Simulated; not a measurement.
The geometry is COD entry 9008867, unchecked; take it as a test cell. The listed cell was then made from it by scaling, straining or moving an atom.

An input for CuI: DFT, PBEsol, all-electron LAPW, scalar-relativistic.

Command: `dft run input.yaml --threads 1 --pin off --max-ram 6144MiB --backend cpu --events-out ev --progress --plain --runs-dir out` The run took 9.5 min on 1 thread of Intel(R) Xeon(R) 6975P-C (Granite Rapids), with other jobs on the host, peak memory 2.8 GiB.

```yaml
crystal:
  lattice:
    - [4.3100002207, -0.0215500011, -0.0215500011]
    - [-2.1736629588, 3.743344682, -0.0078878479]
    - [-0.03545, -0.03545, 7.09]
  atoms:
    - { symbol: Cu, position: [0.3333333333, 0.6666666667, 0.0] }
    - { symbol: Cu, position: [0.6666666667, 0.3333333333, 0.5] }
    - { symbol: I, position: [0.3333333333, 0.6666666667, 0.385] }
    - { symbol: I, position: [0.6666666667, 0.3333333333, 0.885] }
kpoints:
  mp_grid: { grid: [11, 11, 6] }
  band_path:
    path:
      - [0.0, 0.0, 0.0]
      - [0.0, 0.0, 0.5]
      - [-0.5, 0.5, 0.0]
      - [0.0, 0.0, 0.0]
      - [0.0, -0.5, 0.0]
      - [-0.5, 0.0, 0.5]
      - [0.0, 0.0, 0.0]
      - [-0.5, 0.0, 0.0]
      - [0.0, -0.5, 0.5]
    npoints: 5
scf:
  occupations: { method: fermi_dirac, width: 0.03 }
hamiltonian:
  xc: pbesol
  pseudopotentials: { kind: all_electron, lapw: { basis_error: 0.001 } }
output:
  forces: true
  stress: true
  eigenvalues: true
```

The results part of the log:

```
SCF 1 converged in 11 iterations: F = -477118.707663 eV  dr2 = 3.67e-8
NSCF: frozen V_eff on 41 k-points
SCF converged after 11 iterations
Free energy (F): -477118.707663 eV
Harris-Foulkes:  -477118.707663 eV  (|F-HF|=3.00e-8)
Internal energy: -477118.707663 eV  (E = F + TS)
E sigma→0 (E₀):  -477118.707663 eV
Fermi energy:    9.321225 eV
--- Per-component energies (eV) ---
  E_band       = -3715.329647
  E_kinetic    = 501210.375352
  E_xc         = -13325.058510
  E_electrostatic = -965004.024506  (all electrons and nuclei)
  E_smearing   = -0.000000  (= −TS)
  E_closure    = 0.000000  (closes the sum)
  E_atoms      = -477106.223302  (free atoms, spherical and without spin; not in F)
  Σ components = -477118.707663   (vs F -477118.707663, Δ=0.00e0)
  Basis errors (estimates in eV, not in F): energy 4.5e-4 per atom: plane waves 4.1e-4 (2.4e-4 summed), levels above the bands 9.3e-107, relativity 9.1e-9, radial functions 4.4e-5, core shells 1.3e-8; eigenvalues (radial functions only) 7.4e-7; not estimated: angular momenta, meshes, grids; target (lapw.basis_error) 1.0e-3; muffin-tin radii Cu 1.286 Å, I 1.312 Å
--- Forces (eV/Å), atoms counted from 1 ---
  atom   1  Cu     0.04029983     0.01671433     0.12648289
  atom   2  Cu    -0.00793950     0.01556527     0.12559746
  atom   3  I      0.01736606    -0.01554257    -0.12496888
  atom   4  I     -0.04972586    -0.01673650    -0.12711659
  max |Σ_I F_I| component: 5.13e-6 eV/Å
--- Stress (GPa, compression-positive) ---
       -2.963947       0.257360       0.158195
        0.257360      -2.965935       0.158100
        0.158195       0.158100      -3.635154
  P = ⅓ Tr σ = -3.1883 GPa (-31.883 kbar)
--- Band table (eV; the first three rows and the last of 364) ---
  k-point 0: bands = ["-166.8617", "-166.8615", "-113.9283", "-113.9281", "-113.9274", "-113.9269", "-113.9208", "-113.9204", "-102.3243", "-102.3238", "-59.8994", "-59.8978", "-59.8962", "-59.8959", "-59.8809", "-59.8804", "-36.8420", "-36.8418", "-36.8413", "-36.8409", "-36.8325", "-36.8325", "-36.8321", "-36.8321", "-36.8311", "-36.8302", "-5.1511", "-4.6457", "3.4017", "5.1341", "5.1432", "5.1893", "5.1943", "5.3665", "6.9468", "6.9513", "7.0559", "7.0562", "7.1122", "8.1900", "8.2107", "8.6389", "8.7918", "8.8136", "9.7966", "10.6166", "13.5814", "13.6640", "13.7772", "14.6501", "14.7406", "16.3550", "16.7146"]
  k-point 1: bands = ["-166.8617", "-166.8615", "-113.9283", "-113.9281", "-113.9274", "-113.9269", "-113.9208", "-113.9204", "-102.3243", "-102.3238", "-59.8994", "-59.8978", "-59.8962", "-59.8959", "-59.8809", "-59.8804", "-36.8420", "-36.8418", "-36.8413", "-36.8409", "-36.8325", "-36.8325", "-36.8321", "-36.8321", "-36.8311", "-36.8302", "-5.1207", "-4.6836", "3.5186", "5.1358", "5.1444", "5.1853", "5.1892", "5.2169", "6.9563", "6.9604", "7.0512", "7.0518", "7.1669", "8.2248", "8.2457", "8.3305", "8.7459", "8.7678", "10.2196", "10.6648", "13.5783", "13.6160", "13.7086", "14.5226", "14.6126", "15.9039", "16.7558"]
  k-point 2: bands = ["-166.8617", "-166.8615", "-113.9283", "-113.9281", "-113.9274", "-113.9269", "-113.9208", "-113.9204", "-102.3243", "-102.3238", "-59.8994", "-59.8978", "-59.8962", "-59.8959", "-59.8809", "-59.8804", "-36.8420", "-36.8418", "-36.8413", "-36.8409", "-36.8325", "-36.8325", "-36.8321", "-36.8321", "-36.8311", "-36.8302", "-5.0353", "-4.7837", "3.8452", "4.8178", "5.1417", "5.1486", "5.1761", "5.1819", "6.9808", "6.9840", "7.0363", "7.0375", "7.3244", "7.9043", "8.3244", "8.3457", "8.6250", "8.6468", "10.7900", "10.7971", "13.4641", "13.7331", "13.8237", "14.2391", "14.3272", "14.9587", "16.9755"]
  k-point 363: bands = ["-166.8617", "-166.8615", "-113.9283", "-113.9281", "-113.9274", "-113.9269", "-113.9208", "-113.9204", "-102.3243", "-102.3238", "-59.8994", "-59.8978", "-59.8962", "-59.8959", "-59.8809", "-59.8804", "-36.8421", "-36.8418", "-36.8411", "-36.8405", "-36.8325", "-36.8324", "-36.8320", "-36.8318", "-36.8311", "-36.8303", "-4.6506", "-4.4593", "3.4608", "3.7347", "4.6168", "4.9514", "5.1313", "5.2865", "6.8800", "6.9675", "6.9923", "7.0550", "7.1042", "7.1887", "7.2966", "7.4389", "7.8961", "7.9837", "11.5091", "11.7757", "13.1312", "13.6059", "14.2958", "15.4212", "16.1387", "16.8930", "17.6345"]
```
